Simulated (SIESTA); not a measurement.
The system is HfSeS, a slab with vacuum.

```
CELL_PARAMETERS angstrom
3.70204 0.00000 0.00000
-1.85102 3.20606 0.00000
0.00000 0.00000 24.25566
ATOMIC_POSITIONS crystal
S 0.33333 0.66667 0.30921
Hf 0.66667 0.33333 0.36586
Se 0.00000 0.00000 0.43175
S 0.33333 0.66667 0.56825
Hf 0.66667 0.33333 0.62490
Se 0.00000 0.00000 0.69079
```

Base run:

```yaml
Program: SIESTA 5.4.2
Functional: PBE
Potentials_or_basis: PseudoDojo 0.4 standard (PBE files)
Basis: DZP (energy shift 0.003 Ry; two zetas on semicore shells)
Grid_cutoff: 800 Ry
Energy_shift: 0.003 Ry
k_mesh: 8 × 8 × 1
Occupations: fermi-dirac, width 0.05 eV
Spin: no spin polarisation
Hubbard_terms: Hf d U = 8 eV
```

Its results: band gap on the k mesh 2.84 eV, indirect (least direct gap 3.64 eV); largest force 1.439 eV/Å.

**Question.** The run is repeated on the same cell with these changes: hubbard terms from Hf d U = 8 eV to Hf d U = 6 eV. What comes out?

**Answer.** Band gap on the k mesh 2.12 eV, indirect (least direct gap 2.98 eV); largest force 1.187 eV/Å.

Caveats: spin-orbit coupling is left out, which moves the levels of the heavy elements; the basis of atomic orbitals isn't converged, which shifts pressures, moduli and gaps.

A k mesh can miss the band edges.

Cost: of two timed runs behind this (PBE+U single point; inputs of 6 atoms), the shorter took 4.4 min of wall time and the longer 4.7 min, on one thread of Arm Neoverse V2. Launch command of the longer: `siesta < HfSeS.fdf > HfSeS.out 2>&1`. The hosts were shared, so the times are rough.
